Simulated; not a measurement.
input.yaml for HC

```yaml
crystal:
  lattice:
    - [2.5281676507, 0.0, 0.0]
    - [-1.2640838253, 2.1894574105, 0.0]
    - [0.0, 0.0, 4.8734453]
  atoms:
    - { symbol: H, position: [0.3333333333, 0.6666666667, 0.77382808] }
    - { symbol: H, position: [0.6666666667, 0.3333333333, 0.22617192] }
    - { symbol: C, position: [0.3333333333, 0.6666666667, 0.54708427] }
    - { symbol: C, position: [0.6666666667, 0.3333333333, 0.45291573] }
basis:
  ecutwfc: 420
kpoints:
  mp_grid: { grid: [12, 12, 6] }
hamiltonian:
  xc: lda
scf:
  occupations: { method: fixed }
output:
  forces: true
  stress: true
  eigenvalues: true
```

Command:

```bash
dft run input.yaml --threads 1 --pin off --max-ram 1331MiB --backend cpu --events-out ev --progress --plain --runs-dir out
```

From the log (HF is the Harris–Foulkes energy, dr2 the density residual in eV):

```text
Pseudopotential: H, paw, valence charge 1, recommended cutoff 420 eV (normal)
Pseudopotential: C, paw, valence charge 4, recommended cutoff 420 eV (normal)
Crystal: 4 atoms, lattice volume = 26.976 Å³
Basis set: ecut = 420 eV, 527 PW (Γ)
Bands: 9, of which v1, the nominal top of the filled ones, is band 5 counted from 1 (4 counted from 0)
Symmetry: 12 space group operations
Space group: P-3m1 (ITA 164), of the structure as read, at distance tolerance 3.0e-5 Å
k-points: 100 of 864
PAW frozen core: C, regenerated for the run's functional, and the local potential with it (the file was generated under x = pbe(κ = 0.804, μ = 0.2195), c = pbe(β = 0.0667))
Initial density: superposition of atomic densities, corrected by the library's trained network
SCF iter   1: HF=-517.694492 eV  Δρ=9.71e-3  dr2=1.78e-2
SCF iter   2: HF=-517.689260 eV  Δρ=3.72e-3  dr2=1.87e-3
SCF iter   3: HF=-517.689003 eV  Δρ=1.46e-3  dr2=2.60e-4
SCF iter   4: HF=-517.688999 eV  Δρ=1.60e-4  dr2=3.72e-6
SCF iter   5: HF=-517.689002 eV  Δρ=1.47e-5  dr2=3.98e-8
SCF iter   6: F=-517.689002 eV  HF=-517.689002 eV  Δρ=1.90e-6  dr2=3.32e-10
SCF 1 converged in 6 iterations: F = -517.689002 eV  dr2 = 3.32e-10
SCF converged after 6 iterations
Free energy (F): -517.689002 eV
E sigma→0 (E₀):  -517.689002 eV
Fermi energy:    3.145305 eV
--- Forces (eV/Å), atoms counted from 1 ---
  atom   1  H      0.00000000     0.00000000     0.32584549
  atom   2  H     -0.00000000    -0.00000000    -0.32584549
  atom   3  C     -0.00000000     0.00000000    -0.62820339
  atom   4  C      0.00000000    -0.00000000     0.62820339
--- Stress (GPa, compression-positive) ---
       -5.682312      -0.000000       0.000000
       -0.000000      -5.682312      -0.000000
        0.000000      -0.000000       2.415272
  P = ⅓ Tr σ = -2.9831 GPa (-29.831 kbar)
```

Settings here are deliberately varied, not converged.

Wall-clock times with 4 atoms in the input: PBE single point, 1 s; LDA single point, 1 s. They ran on one thread (processor not recorded). The times give a sense of scale, and aren't a controlled comparison. The program was a development build.
